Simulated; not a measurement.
HBr (started from an entry of an open crystallographic database) with hydrogen sites as listed was relaxed with 3 functionals, cell and atoms free, the symmetry of the start kept (meshes: PBE-D3(BJ) 8×8×8, r2SCAN+rVV10 8×8×8, PBE-D4 8×8×8). Spin-unpolarised throughout; all numbers are computed.

The r2SCAN+rVV10 result:
```
H Br
1.0
     0.00000    3.59411    3.59406
     1.66884    0.00000    3.59406
     1.66884    3.59411    0.00000
H Br
1 1
Cartesian
  0.0000 0.0000 0.0000
  1.6688 3.5941 3.5941
```

The symmetry is I4/mmm (No. 139, tetragonal); a = 5.083 Å, c = 3.338 Å in the conventional setting, 21.56 Å³ an atom. H is surrounded by 2 Br at 1.67 Å; Br is surrounded by 2 H at 1.67 Å.

Task: Order the functionals by the relaxed volume, smallest first.
A. r2SCAN+rVV10
B. PBE-D4
C. PBE-D3(BJ)

Result: A (21.56 Å³/atom), C (22.85 Å³/atom), B (23.04 Å³/atom).

Task: How does the cell change with PBE-D4?

Result: a = 5.242 Å, c = 3.354 Å; the volume differs by +6.9 % from r2SCAN+rVV10's. H has 2 Br at 1.68 Å; Br has 2 H at 1.68 Å.

Task: How does the cell change with PBE-D3(BJ)?

Result: a = 5.220 Å, c = 3.354 Å; the volume differs by +6.0 % from r2SCAN+rVV10's. H is surrounded by 2 Br at 1.68 Å; Br is surrounded by 2 H at 1.68 Å.

Wall time of the runs with 2 atoms in the input: PBE band structure, 3.5 s; PBE-D4 relaxation, 3.8 s; PBE-D3(BJ) relaxation, 19 s; r2SCAN+rVV10 relaxation, 43 s. They ran on 2 threads of AMD EPYC 7R13 (Zen 3). The times give a sense of scale, and aren't a controlled comparison. The hosts were shared, so the times are rough. The program was a development build.
